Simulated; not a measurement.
**NaTl (Fd-3m): electronic heat capacity and spin susceptibility from the density of states**

The calculation used DFT PBEsol, scalar-relativistic, plane waves, PAW.

Settings: cutoff 420 eV, Γ-centred mesh 10×10×10 on the computed 4-atom cell, Gaussian smearing of 0.10 eV; no spin polarisation.

Relaxed cell: Fd-3m, a = 7.476 Å, b = 7.476 Å, c = 7.476 Å, α = 90.00°, β = 90.00°, γ = 90.00°, 4 atoms in the primitive cell.

The density of states at the Fermi level is 1.193 states/eV in the cell of 4 atoms (2 formula units; both spins, tetrahedra on a 15×15×15 mesh). Averaged over bins of 0.1 eV the density runs from 0.9 to 1.6 states/eV within 0.2 eV of the Fermi level, so the figure hangs on the exact place of that level.

Q: What Sommerfeld coefficient and Pauli susceptibility does this give?

A: Per formula unit N(E_F) = 0.596 states/eV. γ = (π²/3) k_B² N(E_F) N_A = 2.357 mJ/(mol K²) per state/eV, so γ = 1.4 mJ/(mol K²), a mole of formula units. χ_P = μ_B² N(E_F) N_A = 3.23×10⁻⁵ emu/mol per state/eV gives 1.9×10⁻⁵ emu/mol. This is the bare band result: a measured γ of the same phase is as a rule larger by a factor 1 + λ from phonons and spin fluctuations, the spin part of χ is larger by the Stoner factor, and a measured χ also holds orbital and core terms. N(E_F) at one energy is sensitive to the mesh where the density of states has sharp peaks.

Spin-orbit coupling is left out, which matters for the bands of heavy elements.

Cost: 1 run of about 0.85 core-minutes, on Arm Neoverse V1 (shared hosts).